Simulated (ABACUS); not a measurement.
Crystal: RuN.

```xyz
2
Lattice="0.0000 2.2821 2.2821 2.2821 0.0000 2.2821 2.2821 2.2821 0.0000" Properties=species:S:1:pos:R:3 pbc="T T T"
Ru    0.0000    0.0000    0.0000
N     1.1411    1.1411    1.1411
```

The cell comes from a database or a generator and needn't be the stable form of this composition.

```yaml
Program: ABACUS 3.10.1
Task: single point
Functional: PBE
Potentials_or_basis: PseudoDojo NC SR 0.4.1 PBE standard
Cutoff: 1143 eV
Density_cutoff: 4572 eV
Basis: plane waves
k_mesh: 10 × 10 × 10
Occupations: fermi-dirac, width 0.05 eV
Spin: no spin polarisation
```

On this cell: pressure -2.2 GPa; largest force zero by symmetry; band gap on the k mesh none (metal or under the smearing width).

The same run follows on a disturbed copy (atoms moved at random, drawn with an rms of 0.05 Å):

```
CELL_PARAMETERS angstrom
0.00000 2.28214 2.28214
2.28214 0.00000 2.28214
2.28214 2.28214 0.00000
ATOMIC_POSITIONS crystal
Ru 0.98410 0.00431 0.01264
N 0.24401 0.26279 0.24652
```

Question: What does the disturbed cell give?

Answer: The energy (extrapolated to zero smearing) moves by +6.3 meV/atom; pressure -2.0 GPa; largest force 0.547 eV/Å; band gap on the k mesh none (metal or under the smearing width).

Forces in eV/Å, atoms in the order of the input:
```
Ru  -0.185 -0.141  0.495
N    0.185  0.141 -0.495
```

Stress tensor (GPa, compression positive):
```
-1.93 -3.16  0.89
-3.16 -1.90  1.18
 0.89  1.18 -2.18
```

Timing: of two timed runs behind this (PBE single point; inputs of 2 atoms), the shorter took 17 s of wall time and the longer 2.6 min, on 4 MPI ranks of AMD EPYC 7R43 (Zen 3). Launch command: `OMP_NUM_THREADS=1 mpirun -np 4 abacus > log`. The hosts were shared with other jobs.
